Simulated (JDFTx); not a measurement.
Wanted: the native input for a JDFTx 1.7.0 (patched build) run.

* Task: single point
* Functional: PBEsol
* Potentials or basis: PseudoDojo-SR-PBEsol-0.4.1-standard with smoothed tails
* Cutoff: 1170 eV
* Density cutoff: 9361 eV
* k mesh: 9 × 9 × 5
* Occupations: gaussian, width 0.05 eV
* Spin: no spin polarisation
* Local potential set to -Z/r beyond: 6 bohr
* Density cutoff over wavefunction cutoff: 8
* Max SCF steps: 100
* SCF threshold on the energy: 1e-09 Ha
* Solver of the electrons: scf
* Further solve for the empty bands: yes

The system is TiSe2.

```xyz
3
Lattice="3.5360 0.0000 0.0000 -1.7680 3.0623 0.0000 0.0000 0.0000 6.0040" Properties=species:S:1:pos:R:3 pbc="T T T"
Se    1.7680    1.0208    4.4718
Se    0.0000    2.0415    1.5322
Ti    0.0000    0.0000    0.0000
```

One way to write it, as run:

TiSe2.in

```
include TiSe2.lattice
coords-type Lattice
include TiSe2.ionpos

ion-species pseudo/Se.upf
ion-species pseudo/Ti.upf
elec-cutoff 43 344
elec-ex-corr gga-PBEsol
kpoint-folding 9 9 5
elec-smearing Gauss 0.00091873305
elec-n-bands 30
electronic-SCF nIterations 100 energyDiffThreshold 1e-09
electronic-minimize nIterations 30 energyDiffThreshold 1e-7
converge-empty-states yes
forces-output-coords Cartesian

dump-name run.$VAR
dump End Ecomponents EigStats BandEigs Kpoints Forces Stress ElecDensity Dtot KEdensity
```

TiSe2.lattice

```
lattice \
    6.6820715767    -3.3410357883     0.0000000000 \
    0.0000000000     5.7868437353     0.0000000000 \
    0.0000000000     0.0000000000    11.3459156523
```

TiSe2.ionpos

```
ion Se     0.6666666667     0.3333333333     0.7448000000 1
ion Se     0.3333333333     0.6666666667     0.2552000000 1
ion Ti     0.0000000000     0.0000000000     0.0000000000 1
```

Potentials or basis: PseudoDojo-SR-PBEsol-0.4.1-standard with smoothed tails.

Command:

```console
$ jdftx -c 1 -i TiSe2.in -o TiSe2.out
```

It gave:

```yaml
Pressure: -2.4 GPa
Largest_force: 0.099 eV/Å
Band_gap_on_the_k_mesh: none (metal or under the smearing width)
Loewdin_charges: Se -0.26; Ti +0.68 e
```

Caveat: the atomic charges don't sum to the cell's charge; the empty levels aren't tightly converged; this functional lacks dispersion, which binds the layers, so the pressure and a relaxed spacing across them are unreliable.

Wall time 4 min on 1 thread of Intel(R) Xeon(R) 6975P-C (Granite Rapids), with other jobs on the host, peak memory 0.45 GiB.
